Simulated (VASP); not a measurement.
Runs of VASP 6.6.1 on AgPd. The cell holds a slab with vacuum, 6 atoms: a = 2.824 Å, b = 2.824 Å, c = 26.586 Å, α = 90.00°, β = 90.00°, γ = 120.00°. 

| task | level | cell | cutoff (eV) | smearing | dipole correction | atoms held fixed (from 0) | gap on the mesh (eV) | largest force (eV/Å) |
| --- | --- | --- | --- | --- | --- | --- | --- | --- |
| single point | PBE | the (0 0 1) slab of AgPd, cut from the database cell, not relaxed | 520 | fermi-dirac 0.05 eV | yes | - | none | 0.11 |
| relaxation of the atoms | RPBE | atoms relaxed from: the (0 0 1) slab of AgPd, cut from the database cell, not relaxed | 520 | gaussian 0.05 eV | yes | [0, 3, 1] | none | - |
| work function | PBE | the (0 0 1) slab of AgPd, cut from the database cell, not relaxed | 520 | gaussian 0.05 eV | yes | - | none | (a) |
| single point | PBEsol | the (0 0 1) slab of AgPd, cut from the database cell, not relaxed | 500 | gaussian 0.05 eV | - | - | none | 0.28 |
| relaxation of the atoms | PBE+D3 | atoms relaxed from: the (0 0 1) slab of AgPd, cut from the database cell, not relaxed | 520 | gaussian 0.05 eV | yes | [0, 3, 1] | none | - |

Alike in all rows: potentials or basis VASP PAW PBE potentials, release 64 (Pd, Ag); no spin polarisation; k mesh 11 × 11 × 1.

Estimate the missing entries.

(a) 0.10.

Caveats: the PAW data sets were made with another functional, which shifts forces and pressure a little (some runs).

A k mesh can miss the band edges, and the runs leave out spin-orbit coupling on Ag, Pd.

A gap of «none» marks a metal or a gap under the smearing width.

Run times: 5 timed runs behind this needed 2.1 to 13 min of wall time each (median 2.1 min), on one MPI rank of Intel Xeon 6975P-C (Granite Rapids). For example: PBE single point, 2.1 min; PBEsol single point, 2.1 min; PBE+D3 relaxation, 8.5 min; RPBE relaxation, 13 min. Launch command: `mpirun -np 1 vasp_std > vasp.out`. This isn't a like-for-like benchmark. The hosts were shared with other jobs, which can slow a run.
